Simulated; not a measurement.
# Property card for CaP2Pd2

Level of theory: DFT PBE, scalar-relativistic, plane waves, PAW.

Settings: cutoff 420 eV, Γ-centred mesh 12×12×12 on the computed 5-atom cell, Gaussian smearing of 0.10 eV; no spin polarisation.

The structure is relaxed at this level of theory with its symmetry kept. Whether it is the stable form of this composition wasn't checked.

The structure is tetragonal, space group I4/mmm (No. 139). Conventional cell: a = 4.184 Å, b = 4.184 Å, c = 9.703 Å, α = 90.00°, β = 90.00°, γ = 90.00°. Ca (site symmetry 4/mmm) has 8 P at 3.15 Å and 8 Pd at 3.20 Å as nearest neighbours. Around P (site symmetry 4mm) lie 1 P at 2.19 Å and 4 Pd at 2.48 Å. Pd (site symmetry -4m2) has 4 P at 2.48 Å as nearest neighbours.

```
Volume per atom                                                   : 16.98 Å³
Formation energy from the elements' standard states (uncorrected) : -0.864 eV/atom
Kohn–Sham band gap                                                : none (metal)
Density of states at the Fermi level                              : 1.88 states/eV per cell
Löwdin character within 0.5 eV of the Fermi level                 : P 3p 45 %, Pd 4d 36 %, unprojected 15 %
Bulk modulus                                                      : 111 GPa
Its pressure derivative                                           : 4.7
Bader charges (e)                                                 : Ca (1 in the cell) 1.38, P (2 in the cell) -0.43, Pd (2 in the cell) -0.26
```

Cost: 9 runs of about 13 core-minutes in all, on Intel Xeon Platinum 8488C (Sapphire Rapids) (shared hosts).